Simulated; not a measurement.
Crystal: BaTi2Bi2O.

```
Bi Ba Ti O
1.0
     4.11531    0.00000    0.00000
     0.00000    4.11531    0.00000
     0.00000    0.00000    8.70728
Bi Ba Ti O
2 1 2 1
Cartesian
  0.0000 0.0000 6.5517
  0.0000 0.0000 2.1556
  2.0577 2.0577 4.3536
  2.0577 0.0000 0.0000
  0.0000 2.0577 0.0000
  2.0577 2.0577 0.0000
```

The cell comes from a database or a generator and needn't be the stable form of this composition.

| Item | Value |
| --- | --- |
| Program | unnamed code |
| Task | single point |
| Functional | PBE |
| Potentials or basis | built-in PAW |
| Cutoff | 420 eV (not typed: the program's choice for these potentials) |
| k mesh | 7 × 7 × 3 |
| Occupations | fermi-dirac, width 0.05 eV |
| Spin | no spin polarisation |

On this cell: pressure -0.6 GPa; largest force 0.025 eV/Å; band gap on the k mesh none (metal or under the smearing width).

The same run follows on a disturbed copy (atoms moved at random, drawn with an rms of 0.05 Å):

```xyz
6
Lattice="4.1153 0.0000 0.0000 0.0000 4.1153 0.0000 0.0000 0.0000 8.7073" Properties=species:S:1:pos:R:3 pbc="T T T"
Bi   -0.0210    0.0061    6.5536
Bi    0.0023    0.0237    2.1660
Ba    2.0290    2.0469    4.3170
Ti    2.0494    0.0008    0.0189
Ti    0.0080    2.0716   -0.0143
O     2.0324    2.0600    0.0030
```

Question: What does the disturbed cell give?

Answer: The energy (extrapolated to zero smearing) moves by +1.9 meV/atom; pressure -0.6 GPa; largest force 0.329 eV/Å; band gap on the k mesh none (metal or under the smearing width).

Forces in eV/Å, atoms in the order of the input:
```
Bi   0.017 -0.001 -0.006
Bi  -0.078 -0.072 -0.135
Ba   0.036  0.040  0.090
Ti   0.020  0.060 -0.104
Ti  -0.291 -0.071  0.137
O    0.296  0.044  0.018
```

Stress tensor (GPa, compression positive):
```
-0.50  0.00 -0.10
 0.00 -0.53 -0.08
-0.10 -0.08 -0.86
```

Caveats: spin-orbit coupling is left out, which moves the levels of the heavy elements; semilocal functionals often make such compounds metallic where correlation or magnetic order opens a gap, which also shifts bond lengths.

Cost: of two timed runs behind this (PBE single point; inputs of 6 atoms), the shorter needed 6.9 s of wall time and the longer 22 s, on 2 threads of Intel Xeon at 2.7 GHz. Launch command: `dft run input.yaml --threads 2 --pin off --max-ram 5120MiB --backend cpu --events-out ev --progress --plain --runs-dir out`. The hosts were shared with other jobs. The program was a development build.
